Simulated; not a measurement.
OF2 (Pnma) from a database of computed structures, relaxed with r2SCAN+rVV10. The symmetry is Pnma (No. 62, orthorhombic); conventional cell a = 9.571 Å, b = 3.087 Å, c = 5.318 Å, 13.09 Å³ an atom. O is surrounded by 2 F at 1.40 Å; F is surrounded by 1 O at 1.40 Å.

```
O F
1.0
     9.57056    0.00000    0.00000
     0.00000    3.08679    0.00000
     0.00000    0.00000    5.31795
O F
4 8
Direct
  0.37923 0.25000 0.92017
  0.87923 0.25000 0.57983
  0.62077 0.75000 0.07983
  0.12077 0.75000 0.42017
  0.95291 0.25000 0.80808
  0.45291 0.25000 0.69192
  0.04709 0.75000 0.19192
  0.54709 0.75000 0.30808
  0.23882 0.25000 0.84528
  0.73882 0.25000 0.65472
  0.76118 0.75000 0.15472
  0.26118 0.75000 0.34528
```

The questions ask for values computed with a plane-wave code on this geometry. Calculated for a static, non-magnetic cell.

Question: Is there a gap with r2SCAN, and of what kind?

Answer: The r2SCAN gap is indirect, 3.40 eV (Γ to Z), below the direct gap of 3.48 eV at Γ–Z (0.90 of the way from Γ).

Question: How does the gap change from r2SCAN to PBE (4×8×6)?

Answer: The PBE gap is indirect, 2.63 eV (Γ to Z), below the direct gap of 2.72 eV at Γ–Z (0.90 of the way from Γ). The gap differs by -0.77 eV from r2SCAN's.

Question: Estimate the gap with HSE06 on 2×6×4.

Answer: With HSE06 the valence top lies at Γ and the conduction bottom at Z, 5.54 eV higher; the smallest vertical gap, at Γ–Z (0.90 of the way from Γ), is 5.63 eV. The gap differs by +2.14 eV from r2SCAN's.

Question: How does the gap change from r2SCAN to PBE0 (2×6×4)?

Answer: With PBE0 the valence top lies at Γ and the conduction bottom at Z, 6.35 eV higher; the smallest vertical gap, at Γ–Z (0.90 of the way from Γ), is 6.44 eV. The gap differs by +2.95 eV from r2SCAN's.

The meshes of the hybrids are coarse, so their gaps aren't converged to the digits shown.

Time and hardware: 6 timed runs behind this (inputs of 12 atoms) needed 9.1 to 60 s of wall time each (median 45 s), on one NVIDIA H100 GPU, with 2 threads of AMD EPYC 7R13 (Zen 3). Of these: r2SCAN single point, 9.1 s; PBE band structure, 11 s; r2SCAN+rVV10 relaxation, 34 s; PBE0 single point, 56 s; HSE06 single point, 60 s. The times give a sense of scale, and aren't a controlled comparison. The hosts were shared, and the program was a development build.
